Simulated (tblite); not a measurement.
**Cd2SeS at GFN2-xTB (tblite): moving one setting at a time**

Which settings matter? One reference run, then one change at a time; some changes are unwise on purpose.

Method: GFN2-xTB (tblite), atoms fixed, no spin polarisation, in tblite 0.8.0.

### 1 The structure to begin with

Symmetry: P3m1, No. 156, trigonal system. Conventional cell: a = 4.251 Å, b = 4.251 Å, c = 6.929 Å, α = 90.00°, β = 90.00°, γ = 120.00°. Cd (site symmetry 3m) is surrounded by 1 S at 2.55 Å and 3 Se at 2.63 Å. Around Cd (site symmetry 3m) lie 3 S at 2.57 Å and 1 Se at 2.66 Å. Se (site symmetry 3m) is surrounded by 4 Cd at 2.63 to 2.66 Å. S (site symmetry 3m) has 4 Cd at 2.55 to 2.57 Å as nearest neighbours.

As a file:

```xyz
4
Lattice="4.2506 0.0000 0.0000 -2.1253 3.6811 0.0000 0.0000 0.0000 6.9293" Properties=species:S:1:pos:R:3 pbc="T T T"
Cd    0.0000    0.0000    3.3906
Cd    0.0000    2.4541    0.0733
Se    0.0000    2.4541    4.3408
S     0.0000    0.0000    0.8431
```

The structure type (database structure) is imposed and need not be the compound's stable one.

### 2 The reference run

The input, run.py:

```python
import json
from ase import Atoms
from ase.build import make_supercell
from ase.units import Bohr, GPa, Hartree
from tblite.interface import Calculator

atoms = Atoms(['Cd', 'Cd', 'Se', 'S'],
              cell=[[4.25057584, 0.0, 0.0], [-2.12528792, 3.68110666, 0.0], [0.0, 0.0, 6.9293159]],
              scaled_positions=[[0.0, 0.0, 0.489316902], [0.333333333, 0.666666667, 0.010580583], [0.333333333, 0.666666667, 0.626432814], [0.0, 0.0, 0.121668701]],
              pbc=True)
cluster = make_supercell(atoms, [[3, 0, 0], [0, 3, 0], [0, 0, 2]])
calc = Calculator('GFN2-xTB', cluster.numbers, cluster.positions / Bohr, lattice=cluster.cell[:] / Bohr, periodic=cluster.pbc)
calc.set('temperature', 0.02 / Hartree)
calc.set('max-iter', 150)
res = calc.singlepoint()
levels = res.get('orbital-energies') * Hartree
nv = round(res.get('orbital-occupations').sum() / 2)
cells = len(cluster) // len(atoms)
out = {'energy_per_cell': res.get('energy') * Hartree / cells, 'homo': levels[nv - 1], 'lumo': levels[nv],
       'stress': (-res.get('virial') * Hartree / cluster.get_volume() / GPa).tolist(), 'charges': res.get('charges')[:len(atoms)].tolist(), 'electrons': 2 * nv / cells}
json.dump(out, open('results.json', 'w'))
for key, value in out.items():
    print(key, value)
```

Run with:

```
$ python run.py
```

Log:

```text
------------------------------------------------------------
  cycle        total energy    energy error   density error
------------------------------------------------------------
      1     -129.3872767401  -1.2965098E+02   4.8240704E-01
      2     -140.3072659260  -1.0919989E+01   1.5858579E-01
      3     -140.5568038093  -2.4953788E-01   5.8927523E-02
      4     -140.5773493923  -2.0545583E-02   3.1526363E-02
      5     -140.5814356026  -4.0862104E-03   3.3568535E-02
      6     -140.5866085313  -5.1729286E-03   2.1447537E-02
      7     -140.5779518483   8.6566830E-03   2.4598083E-02
      8     -140.5782700587  -3.1821041E-04   1.7421792E-02
      9     -140.5665909999   1.1679059E-02   1.6906829E-02
     10     -140.5850540964  -1.8463097E-02   5.9230300E-04
     11     -140.5850545373  -4.4083967E-07   2.4790502E-04
     12     -140.5850559839  -1.4466253E-06   4.8179593E-05
     13     -140.5850559400   4.3914469E-08   4.2124403E-05
     14     -140.5850559626  -2.2602649E-08   3.1251915E-05
     15     -140.5850560251  -6.2525430E-08   2.5638541E-06
------------------------------------------------------------

 total:                                   3.670 sec
energy_per_cell -212.52856826424943
homo -10.526276186374263
lumo -9.246185977836701
stress [[3.05182628069608, -2.193964652215662e-06, 5.7016236139625435e-08], [-2.1939646523238514e-06, 3.0518246630583112, 2.810970217092328e-07], [5.7016236089940197e-08, 2.810970217193345e-07, 2.1846110099560434]]
charges [0.35963492487896154, 0.38251323714588426, -0.3240574157876246, -0.4180866986360442]
electrons 16.0
```

It took 4.2 s on 1 thread of Arm Neoverse V2, shared host; peak memory 0.12 GiB.

Gap 1.28 eV; pressure 2.8 GPa. The 72 atoms of the cluster fold only a few k-points onto the zone centre, so gap and energy may not be converged in the cluster's size.

### 3 Change: mixer-damping = 0.1

Changes to run.py since step 2:

```diff
@@ -14,2 +14,3 @@
 calc.set('max-iter', 150)
+calc.set('mixer-damping', 0.1)
 res = calc.singlepoint()
```

Run with:

```
$ python run.py
```

Log:

```text
------------------------------------------------------------
  cycle        total energy    energy error   density error
------------------------------------------------------------
      1     -129.3872767401  -1.2965098E+02   4.8240704E-01
      2     -132.0632191753  -2.6759424E+00   4.1454935E-01
      3     -135.0502106033  -2.9869914E+00   2.9502756E-01
      4     -139.9710402170  -4.9208296E+00   1.4959587E-01
      5     -140.1520675598  -1.8102734E-01   8.4616934E-02
      6     -139.1818467014   9.7022086E-01   1.4489264E-01
      7     -140.5492889789  -1.3674423E+00   3.6288878E-02
      8     -140.4804480440   6.8840935E-02   3.7942661E-02
      9     -140.4534860988   2.6961945E-02   4.9193972E-02
     10     -140.3367101716   1.1677593E-01   6.6342036E-02
     11     -140.3330793600   3.6308116E-03   6.5230628E-02
     12     -140.5158047259  -1.8272537E-01   3.4936988E-02
     13     -140.5586462254  -4.2841500E-02   2.0711421E-02
     14     -140.5688994223  -1.0253197E-02   1.5339596E-02
     15     -140.5758325451  -6.9331228E-03   1.2044117E-02
     16     -140.5835855410  -7.7529959E-03   5.1636575E-03
     17     -140.5850469767  -1.4614357E-03   1.0475003E-03
     18     -140.5850331704   1.3806256E-05   1.0351313E-03
     19     -140.5850303610   2.8094147E-06   8.6527719E-04
     20     -140.5850559524  -2.5591428E-05   8.0314642E-05
     21     -140.5850559794  -2.6939006E-08   6.6470581E-05
     22     -140.5850560236  -4.4185668E-08   2.2328988E-05
     23     -140.5850560115   1.2098155E-08   1.9368690E-05
------------------------------------------------------------

 total:                                   4.044 sec
energy_per_cell -212.52856824362564
homo -10.526294192066224
lumo -9.246046883027372
stress [[3.051378849302773, -2.1954951298374234e-06, 2.5629711978185566e-08], [-2.195495129949035e-06, 3.0513772290367407, 2.995612141437792e-07], [2.5629711938670877e-08, 2.9956121418197807e-07, 2.184191867382089]]
charges [0.35967811359597146, 0.3825481855158681, -0.32410696480792717, -0.4181144612208413]
electrons 16.0
```

Wall time 4.6 s (1 thread of Arm Neoverse V2, shared host); peak memory 0.12 GiB.

Against the reference run the gap moves by 0.00 eV and the energy by 0.0 meV/atom.

### 4 Change: accuracy = 10.0

Changes to run.py since step 3:

```diff
@@ -14,3 +14,3 @@
 calc.set('max-iter', 150)
-calc.set('mixer-damping', 0.1)
+calc.set('accuracy', 10.0)
 res = calc.singlepoint()
```

Run with:

```
$ python run.py
```

Log:

```text
------------------------------------------------------------
  cycle        total energy    energy error   density error
------------------------------------------------------------
      1     -129.3872790838  -1.2965098E+02   4.8240734E-01
      2     -140.3072668053  -1.0919988E+01   1.5858576E-01
      3     -140.5568047463  -2.4953794E-01   5.8927558E-02
      4     -140.5773503583  -2.0545612E-02   3.1526546E-02
      5     -140.5814363486  -4.0859903E-03   3.3568526E-02
      6     -140.5866093466  -5.1729980E-03   2.1447232E-02
      7     -140.5779535390   8.6558076E-03   2.4597503E-02
      8     -140.5782711872  -3.1764822E-04   1.7421809E-02
      9     -140.5665919360   1.1679251E-02   1.6906824E-02
     10     -140.5850550431  -1.8463107E-02   5.9227938E-04
     11     -140.5850554825  -4.3943146E-07   2.4789621E-04
     12     -140.5850569288  -1.4463377E-06   4.8179230E-05
------------------------------------------------------------

 total:                                   3.080 sec
energy_per_cell -212.52856963046213
homo -10.526277094672464
lumo -9.24640412672462
stress [[3.0523255021950226, -2.2095450562774365e-06, 3.839764172773937e-08], [-2.209545056462676e-06, 3.052323869541394, 2.9186220393788784e-07], [3.839764171220586e-08, 2.9186220399231674e-07, 2.1851063397875947]]
charges [0.35961155670527833, 0.3824854315253724, -0.32401524470002957, -0.41804668151818547]
electrons 16.0
```

Run time: 3.6 s. Hardware: 1 thread of Arm Neoverse V2, shared host; peak memory 0.12 GiB.

Against the reference run the gap moves by 0.00 eV and the energy by 0.0 meV/atom.

### 5 Change: temperature = 0.001

Changes to run.py since step 4:

```diff
@@ -12,5 +12,4 @@
 calc = Calculator('GFN2-xTB', cluster.numbers, cluster.positions / Bohr, lattice=cluster.cell[:] / Bohr, periodic=cluster.pbc)
-calc.set('temperature', 0.02 / Hartree)
+calc.set('temperature', 0.001 / Hartree)
 calc.set('max-iter', 150)
-calc.set('accuracy', 10.0)
 res = calc.singlepoint()
```

Run with:

```
$ python run.py
```

Log:

```text
------------------------------------------------------------
  cycle        total energy    energy error   density error
------------------------------------------------------------
      1     -129.3872767401  -1.2965098E+02   4.8240704E-01
      2     -140.3072659260  -1.0919989E+01   1.5858579E-01
      3     -140.5568038093  -2.4953788E-01   5.8927523E-02
      4     -140.5773493923  -2.0545583E-02   3.1526363E-02
      5     -140.5814356026  -4.0862104E-03   3.3568535E-02
      6     -140.5866085313  -5.1729286E-03   2.1447537E-02
      7     -140.5779518483   8.6566830E-03   2.4598083E-02
      8     -140.5782700587  -3.1821041E-04   1.7421792E-02
      9     -140.5665909999   1.1679059E-02   1.6906829E-02
     10     -140.5850540964  -1.8463097E-02   5.9230300E-04
     11     -140.5850545373  -4.4083964E-07   2.4790502E-04
     12     -140.5850559839  -1.4466254E-06   4.8179593E-05
     13     -140.5850559400   4.3914554E-08   4.2124403E-05
     14     -140.5850559626  -2.2602563E-08   3.1251915E-05
     15     -140.5850560251  -6.2525515E-08   2.5638541E-06
------------------------------------------------------------

 total:                                   3.669 sec
energy_per_cell -212.52856826424946
homo -10.526276186374272
lumo -9.246185977836532
stress [[3.0518262806956473, -2.193964651271105e-06, 5.70162479814714e-08], [-2.193964651440114e-06, 3.051824663057863, 2.8109700125381255e-07], [5.701624801631675e-08, 2.810970012963727e-07, 2.1846110099555767]]
charges [0.35963492487898463, 0.38251323714594165, -0.3240574157876558, -0.4180866986360883]
electrons 16.0
```

Run time: 4.2 s. Hardware: 1 thread of Arm Neoverse V2, shared host; peak memory 0.12 GiB.

Against the reference run the gap moves by 0.00 eV and the energy by 0.0 meV/atom.

### 6 Change: mixer-damping = 1.0

Changes to run.py since step 5:

```diff
@@ -12,4 +12,5 @@
 calc = Calculator('GFN2-xTB', cluster.numbers, cluster.positions / Bohr, lattice=cluster.cell[:] / Bohr, periodic=cluster.pbc)
-calc.set('temperature', 0.001 / Hartree)
+calc.set('temperature', 0.02 / Hartree)
 calc.set('max-iter', 150)
+calc.set('mixer-damping', 1.0)
 res = calc.singlepoint()
```

Run with:

```
$ python run.py
```

Log:

```text
------------------------------------------------------------
  cycle        total energy    energy error   density error
------------------------------------------------------------
      1     -129.3872767401  -1.2965098E+02   4.8240704E-01
      2     -108.8044648346   2.0582812E+01   8.3649407E-01
      3     -140.2325043729  -3.1428040E+01   1.6603098E-01
      4     -139.6435850098   5.8891936E-01   2.5646900E-01
      5     -140.3246015965  -6.8101659E-01   7.6779852E-02
      6     -140.5726855147  -2.4808392E-01   2.3754324E-02
      7     -140.5779147702  -5.2292555E-03   1.8371542E-02
      8     -140.5487877942   2.9126976E-02   3.2093331E-02
      9     -140.5813889322  -3.2601138E-02   1.6826916E-02
     10     -140.5836612818  -2.2723496E-03   5.2737208E-03
     11     -140.5844527259  -7.9144413E-04   3.1341338E-03
     12     -140.5850454622  -5.9273628E-04   8.1473041E-04
     13     -140.5850523203  -6.8581129E-06   6.1609158E-04
     14     -140.5850537902  -1.4699165E-06   4.2898276E-04
     15     -140.5850546957  -9.0551387E-07   2.2765466E-04
     16     -140.5850558393  -1.1435921E-06   1.1392528E-04
     17     -140.5850559704  -1.3103710E-07   6.7305532E-05
     18     -140.5850560230  -5.2585932E-08   9.0637212E-06
------------------------------------------------------------

 total:                                   3.817 sec
energy_per_cell -212.5285682609957
homo -10.52627771427648
lumo -9.246095963128152
stress [[3.0516160700297474, -2.178060791227974e-06, -6.979917776954504e-07], [-2.178060791355068e-06, 3.0516144597823276, 6.711130048554628e-07], [-6.979917777453716e-07, 6.711130049127958e-07, 2.1844021546888626]]
charges [0.3596588944469774, 0.38253307472005904, -0.3240791950246177, -0.4181029544039482]
electrons 16.0
```

Wall time 4.3 s (1 thread of Arm Neoverse V2, shared host); peak memory 0.12 GiB.

Against the reference run the gap moves by 0.00 eV and the energy by 0.0 meV/atom.

### 7 Change: cluster = 1x1x1

Changes to run.py since step 6:

```diff
@@ -10,3 +10,3 @@
               pbc=True)
-cluster = make_supercell(atoms, [[3, 0, 0], [0, 3, 0], [0, 0, 2]])
+cluster = make_supercell(atoms, [[1, 0, 0], [0, 1, 0], [0, 0, 1]])
 calc = Calculator('GFN2-xTB', cluster.numbers, cluster.positions / Bohr, lattice=cluster.cell[:] / Bohr, periodic=cluster.pbc)
@@ -14,3 +14,2 @@
 calc.set('max-iter', 150)
-calc.set('mixer-damping', 1.0)
 res = calc.singlepoint()
```

Run with:

```
$ python run.py
```

Log:

```text
------------------------------------------------------------
  cycle        total energy    energy error   density error
------------------------------------------------------------
      1     -6.388088906471  -6.4027389E+00   5.8390226E-01
      2     -7.371493875629  -9.8340497E-01   4.3359185E-01
      3     -7.164256743396   2.0723713E-01   7.3212073E-01
      4     -7.445731688466  -2.8147495E-01   3.8054222E-01
      5     -7.273987712555   1.7174398E-01   8.3861735E-01
      6     -7.374748395687  -1.0076068E-01   4.6588866E-01
      7     -7.153647343862   2.2110105E-01   5.7068587E-01
      8     -7.364198839966  -2.1055150E-01   3.6243486E-01
      9     -7.362887224851   1.3116151E-03   3.2221538E-01
     10     -7.377142435581  -1.4255211E-02   2.4608119E-01
     11     -7.383451981290  -6.3095457E-03   2.0148377E-01
     12     -7.408408994053  -2.4957013E-02   1.4087021E-01
     13     -7.381868303797   2.6540690E-02   1.9270283E-01
     14     -7.402971688523  -2.1103385E-02   1.6154145E-01
     15     -7.408591120943  -5.6194324E-03   1.5567610E-01
     16     -7.365609759803   4.2981361E-02   2.1143791E-01
     17     -7.400687348080  -3.5077588E-02   1.8964110E-01
     18     -7.191015219016   2.0967213E-01   3.4406939E-01
     19     -7.195107847435  -4.0926284E-03   3.4061957E-01
     20     -7.196922041180  -1.8141937E-03   3.3883901E-01
     21     -7.196473030149   4.4901103E-04   3.3882665E-01
     22     -7.195060895948   1.4121342E-03   3.4132232E-01
     23     -7.197352494204  -2.2915983E-03   3.3436794E-01
     24     -7.215992559215  -1.8640065E-02   3.1210164E-01
     25     -7.219461047497  -3.4684883E-03   3.0845356E-01
     26     -7.370531339327  -1.5107029E-01   1.2590095E-01
     27     -7.392986959425  -2.2455620E-02   8.5338389E-02
[... 10 lines of this table left out ...]
     38     -7.411213957203  -1.4312532E-04   1.1336354E-02
     39     -7.411390874695  -1.7691749E-04   4.6007842E-03
     40     -7.411381310156   9.5645386E-06   4.3162117E-03
     41     -7.411343648477   3.7661679E-05   5.3680069E-03
     42     -7.411354446740  -1.0798263E-05   4.9205840E-03
     43     -7.411399895500  -4.5448760E-05   2.3897652E-03
     44     -7.411411163756  -1.1268256E-05   9.2048727E-04
     45     -7.411412949787  -1.7860309E-06   1.0423332E-04
     46     -7.411412910770   3.9017015E-08   1.4072335E-04
     47     -7.411412951952  -4.1181628E-08   3.5515518E-05
     48     -7.411412950196   1.7557422E-09   4.0809013E-05
     49     -7.411412944675   5.5210450E-09   6.0344655E-05
     50     -7.411412953595  -8.9203196E-09   1.0681256E-05
------------------------------------------------------------

 total:                                   0.229 sec
energy_per_cell -201.67481886627453
homo -9.397174445074192
lumo -9.336295017893487
stress [[16.503041528123017, -0.00018615414613879476, -1.3409998821880408e-06], [-0.0001861541461387475, 16.50281861064773, 4.935664490512124e-06], [-1.3409998822961136e-06, 4.9356644905991375e-06, 13.660228749141936]]
charges [0.6550548670832257, 0.6430833063121476, -0.7362974885877308, -0.5618406848076292]
electrons 16.0
```

It took 0.76 s on 1 thread of Arm Neoverse V2, shared host; peak memory 0.093 GiB.

Against the reference run the gap moves by -1.22 eV and the energy by +2713.4 meV/atom. One cell at the zone centre alone can't describe the crystal.

### 8 Results

| change | ends | gap (eV) | energy (meV/atom) | pressure (GPa) | time |
| --- | --- | --- | --- | --- | --- |
| none | converged | 1.28 | 0 | 2.8 | 4.2 s |
| mixer-damping = 0.1 | converged | 0.00 | 0.0 | 0.0 | 4.6 s |
| accuracy = 10.0 | converged | 0.00 | 0.0 | 0.0 | 3.6 s |
| temperature = 0.001 | converged | 0.00 | 0.0 | 0.0 | 4.2 s |
| mixer-damping = 1.0 | converged | 0.00 | 0.0 | 0.0 | 4.3 s |
| cluster = 1x1x1 | converged | -1.22 | +2713.4 | +12.8 | 0.76 s |

The first row holds values, the others changes from it. Keys are the program's: temperature in eV (tblite) or K (CP2K), cutoffs in Ry, CUTOFP in Å. Among the numerical settings, cluster = 1x1x1 moves the energy most (+2713.4 meV/atom). The changed runs test settings; they are no properties of the crystal.
